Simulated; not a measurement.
A plane-wave DFT run (scalar-relativistic PAW potentials unless the input names others): input and command.

```yaml
crystal:
  lattice:
    - [1.7386413999, -2.3044424603, 0.02231992]
    - [1.7386413999, 2.3044424603, -0.02231992]
    - [0.0, -0.0518096, 5.3085152352]
  atoms:
    - { symbol: H, position: [0.5524018604, 0.4475981396, 0.4614869724] }
    - { symbol: H, position: [0.4404110613, 0.5595889387, 0.9495320875] }
    - { symbol: F, position: [0.7500245293, 0.2499754707, 0.3836447089] }
    - { symbol: F, position: [0.257162549, 0.742837451, 0.8813362313] }
basis:
  ecutwfc: 420
kpoints:
  mp_grid: { grid: [8, 8, 6] }
hamiltonian:
  xc: pbe
scf:
  occupations: { method: fermi_dirac, width: 0.3 }
  n_extra_bands: 0
  max_iter: 80
output:
  forces: true
  eigenvalues: true
  stress: true
```

```bash
dft run input.yaml --threads 1 --pin off --max-ram 1331MiB --backend cpu --events-out ev --progress --plain --runs-dir out
```

Question: What is wrong with this input?

Answer: The program refuses it, because of too few bands (scf.n_extra_bands: not typed → 0). Also changed, but not at fault: scf.occupations: {"method": "gaussian", "width": 0.02} → {"method": "fermi_dirac", "width": 0.3}. With the sound run's settings it is accepted.

Abridged log:
```
Error: inconsistent input (scf.n_extra_bands, scf.occupations.method): n_bands = 8 leaves no empty band above the 8 bands per channel that the deck's 16 electrons occupy, and the occupations search for the Fermi level (a smearing at a finite width, or tetrahedra): a level found among occupied bands alone can fill a metal as an insulator; raise scf.n_extra_bands until at least 9 bands are solved (omitted, it auto-derives to 13) (see scf.n_extra_bands in the input reference)
```